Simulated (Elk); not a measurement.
# Bi: equation of state with PBE

Crystal: Bi.

```xyz
1
Lattice="-1.9814 1.9814 1.9814 1.9814 -1.9814 1.9814 1.9814 1.9814 -1.9814" Properties=species:S:1:pos:R:3 pbc="T T T"
Bi    0.0000    0.0000    0.0000
```

This isn't the form of Bi at room conditions, which is rhombohedral.

```json
{"Program": "Elk 11.2.3 (patched build)", "Task": "equation of state", "Functional": "PBE", "Potentials or basis": "APW+lo with extra local orbitals", "rgkmax": "8", "k mesh": "9 × 9 × 9", "Occupations": "fermi-dirac, width 0.05 eV", "Spin": "no spin polarisation"}
```

```
Equilibrium volume : 31.49 Å³/atom (rough: see the caveat)
Bulk modulus       : 53 GPa (rough)
```

Energy against volume, from the lowest point:
```
volume (Å³/atom)  energy (meV/atom)
          29.250              33.33
          29.872              15.98
          30.495               5.59
          31.117               0.13
          31.739               0.00
          32.362               3.17
          32.984               9.59
```

All runs of the series together: 90 s on 4 threads of Arm Neoverse N1 (shared host).

Caveat: the basis is too light for moduli; the fit is doubtful: noisy points or a state that changes with volume.
